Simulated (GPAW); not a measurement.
**TbCu: single point with PBE**

Crystal: TbCu.

```xyz
2
Lattice="3.4555 0.0000 0.0000 0.0000 3.4555 0.0000 0.0000 0.0000 3.4555" Properties=species:S:1:pos:R:3 pbc="T T T"
Tb    1.7278    1.7278    1.7278
Cu    0.0000    0.0000    0.0000
```

The cell comes from a database or a generator and needn't be the stable form of this composition.

```
Program             : GPAW 26.7.0
Task                : single point
Functional          : PBE
Potentials or basis : GPAW PAW data sets (gpaw-data 1.2.1)
Cutoff              : 800 eV
Basis               : pw
k mesh              : 8 × 8 × 8
Occupations         : fermi-dirac, width 0.05 eV
Spin                : collinear spin, ferromagnetic start
Starting moments    : [6.0, 0.6] μB
```

```
Pressure               : 2.1 GPa
Band gap on the k mesh : none (metal or under the smearing width)
Net moment             : 5.87 μB per cell
Site moments           : Tb +5.75; Cu -0.01 μB
```

Levels at points of the mesh, in eV from the Fermi level:
Spin up:
```csv
k point,band 14,band 15,band 16,band 17,band 18,band 19,band 20,band 21,band 22,band 23
"(0.00, 0.00, 0.00)",-3.70,-2.94,-2.94,-2.94,0.42,0.42,5.28,5.28,5.28,6.45
"(0.50, 0.00, 0.00)",-3.15,-2.91,-2.91,-2.78,-1.98,0.29,1.84,1.84,5.28,6.90
"(0.50, 0.50, 0.00)",-3.22,-3.22,-2.65,-2.14,0.85,0.98,0.98,3.65,3.65,6.84
"(0.50, 0.50, 0.50)",-3.13,-2.64,-2.64,-1.80,-1.80,-1.80,1.84,7.04,7.04,7.07
```
Spin down:
| k point | band 8 | band 9 | band 10 | band 11 | band 12 | band 13 | band 14 | band 15 | band 16 | band 17 |
| --- | --- | --- | --- | --- | --- | --- | --- | --- | --- | --- |
| (0.00, 0.00, 0.00) | -2.93 | -2.93 | -2.93 | 0.08 | 0.08 | 0.08 | 0.09 | 0.09 | 0.09 | 0.20 |
| (0.50, 0.00, 0.00) | -2.98 | -2.94 | -2.89 | -2.00 | 0.08 | 0.09 | 0.15 | 0.15 | 0.23 | 0.24 |
| (0.50, 0.50, 0.00) | -3.20 | -2.66 | -2.08 | -0.14 | -0.14 | 0.08 | 0.09 | 0.09 | 0.24 | 0.24 |
| (0.50, 0.50, 0.50) | -2.65 | -2.65 | -1.53 | -1.53 | -1.53 | -0.45 | 0.08 | 0.08 | 0.08 | 0.22 |

It took 2.8 min on 1 thread of Arm Neoverse V1, with other jobs on the host, peak memory 0.27 GiB.

Caveat: with these Cu and Au data sets, volumes or pressures lay over 1.5 % or 2 GPa off other programs in two to four cells of ten; one-centre terms of the f shell are cut off; the magnetic or orbital state may not be the lowest; spin-orbit coupling is left out, which moves the levels of the heavy elements; without U or exact exchange the f levels are misplaced, which can close gaps and shift moments and volumes. The state reached can hang on the start; a lower one may exist.
